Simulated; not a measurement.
Sb: the change of pressure with volume scale

Results calculated with an electronic-structure code, not measured. Periodic Kohn-Sham DFT of a crystal at fixed atoms, scaled to volume_scale times the given cell; pressure positive in compression, energy less spherical unpolarised free atoms, largest_vzz the field gradient of largest size among the nuclei.

The cell before it is scaled or strained (space group Fm-3m, No. 225):
```
CELL_PARAMETERS angstrom
0.00000 2.30500 2.30500
2.30500 0.00000 2.30500
2.30500 2.30500 0.00000
ATOMIC_POSITIONS crystal
Sb 0.00000 0.00000 0.00000
```

Settings of every row: method frozen-core PAW; functional PBE; relativity scalar; k mesh 12x12x12; filling fermi-dirac; smearing width 0.05 eV; wave cutoff 420 eV; paw set soft_2.

Atom start moment: 0 on all atoms.

Limits: no spin-orbit coupling on heavy atoms.

```csv
row,volume scale,V (Å³/atom),pressure (GPa)
1,0.94,23.023,15.367
2,0.96,23.513,?
3,0.98,24.003,10.677
4,0.99,24.248,9.662
5,1,24.493,8.706
6,1.01,24.738,7.804
7,1.02,24.983,6.954
8,1.04,25.473,5.391
9,1.05,25.718,4.668
10,1.06,25.963,3.978
```

Question: what pressure should row 2 give?

Worked fit of pressure. Take u = (V_r/V)^(2/3) − 1 with V_r = 24.738 Å³ an atom, which is twice the finite (Eulerian) strain; such expansions in the strain, on which the Birch-Murnaghan equation of state is built, carry the rest volume and the bulk modulus. The shown rows have u = 0.04906, 0.02031, 0.01343, 0.00666, 0, -0.00655, -0.01933, -0.02557, -0.03171. Least squares give pressure = 7.8068 + 132.663 × u + 401.92 × u² + 719.4 × u³ GPa; a parabola predicts inner rows, each left out in turn, worse (root mean square 0.0095 against 0.0044 GPa). The rows lie off it by -0.001, 0.004, -0.001, -0.002, -0.003, -0.001, 0.004, 0.003, -0.003, a smooth pattern that one more power would take up: the form is only approximate. The withheld row has u = 0.03444, so the fit gives 7.8068 + 132.663 × (0.03444) + 401.92 × (0.03444)² + 719.4 × (0.03444)³ = 12.882 GPa.

The calculation gave 12.89 GPa. The fit lies 0.008 GPa (0.07 % of the column's range) below it; its largest miss of a shown row is 0.004 GPa.

Timing: 10 timed runs behind this took 1.4 to 6.6 s of wall time each (median 1.7 s), on one thread of Intel Xeon 6975P-C (Granite Rapids), where recorded. Some hosts were shared, so the times are rough. The program was a development build.
